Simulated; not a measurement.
**Zr2Au under strain**

Computed with DFT PBE, scalar-relativistic, plane waves, PAW. Run with 420 eV cutoff, 10×10×4 k-mesh, Gaussian smearing of 0.10 eV, no spin polarisation.

Reference structure (relaxed):

```
CELL_PARAMETERS angstrom
3.30854 0.00000 0.00000
0.00000 3.30854 0.00000
0.00000 0.00000 11.68487
ATOMIC_POSITIONS crystal
Zr 0.00000 0.00000 0.33959
Zr 0.50000 0.50000 0.16041
Zr 0.50000 0.50000 0.83959
Zr 0.00000 0.00000 0.66041
Au 0.00000 0.00000 0.00000
Au 0.50000 0.50000 0.50000
```

Deformation: biaxial strain in the a-b plane, with the length and tilt of c and the atoms relaxed, all within the symmetry that the strain leaves. Energies are extrapolated to zero smearing.

Spin–orbit coupling is left out, which can shift energies with elements as heavy as these.

(1) Give the structure at +3.0 %.

Answers

(1)
```
CELL_PARAMETERS angstrom
3.40780 0.00000 0.00000
0.00000 3.40780 0.00000
0.00000 0.00000 11.18445
ATOMIC_POSITIONS crystal
Zr 0.00000 0.00000 0.33983
Zr 0.50000 0.50000 0.16017
Zr 0.50000 0.50000 0.83983
Zr 0.00000 0.00000 0.66017
Au 0.00000 0.00000 0.00000
Au 0.50000 0.50000 0.50000
```
Space group I4/mmm (139), 11.2 meV/atom over the relaxed crystal.

Wall time of the runs with 6 atoms in the input, where recorded: PBE single point, 22 s; PBE cell relaxation (5 runs), 96 s to 2.3 min each. They ran on one thread (processor not recorded). Each time covers all that its run computed. The program was a development build.
